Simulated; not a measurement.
The system is TiAu.

```
Au Ti
1.0
     2.98648    0.00000    0.00000
    -1.49324    2.58636    0.00000
     0.00000    0.00000    4.55402
Au Ti
1 1
Cartesian
  0.0000 1.7242 2.2770
  0.0000 0.0000 0.0000
```

Measurements of this composition are mostly on another form, of space group No. 51.

- Program: an electronic-structure code
- Task: relaxation of cell and atoms
- Functional: PBE
- Dispersion: D3(BJ)-ATM
- Potentials or basis: built-in PAW
- Cutoff: 420 eV (not typed: the program's choice for these potentials)
- k mesh: 10 × 10 × 6
- Occupations: fermi-dirac, width 0.05 eV
- Spin: no spin polarisation

At the start: volume 17.59 Å³/atom.

**Question.** Where does the relaxation end?

**Answer.** It ends after 6 steps and the volume is 16.76 Å³/atom (-4.7 %); space group P-6m2 (No. 187, to 0.05 Å).

The path:
```
step  energy change (eV)  largest force (eV/Å)  volume (Å³)
   1              0.0000                0.0000        35.18
   2             -0.0288                0.0000        33.80
   3             -0.0301                0.0000        33.52
   4             -0.0305                0.0000        33.49
   5             -0.0307                0.0000        33.52
   6             -0.0303                0.0000        33.52
```

Final structure:
```yaml
crystal:
  lattice:
    - [2.91150, 0.00000, 0.00000]
    - [-1.45575, 2.52143, 0.00000]
    - [0.00000, 0.00000, 4.56591]
  atoms:
    - { symbol: Au, position: [0.33333, 0.66667, 0.50000] }
    - { symbol: Ti, position: [0.00000, 0.00000, 0.00000] }
```

Caveat: the plane-wave basis is chosen anew once the cell has moved, so the energies of steps on either side of that aren't comparable; pairwise dispersion overbinds metals, which lowers pressure and volume.

Run time: the run behind this (2 atoms in its input) took 8.1 s on 2 threads of Intel Xeon 6975P-C (Granite Rapids), with a peak memory of 0.42 GiB. Launch command: `dft run input.yaml --threads 2 --pin off --max-ram 5632MiB --backend cpu --events-out ev --progress --plain --runs-dir out`. The host was shared with other jobs. The program was a development build.
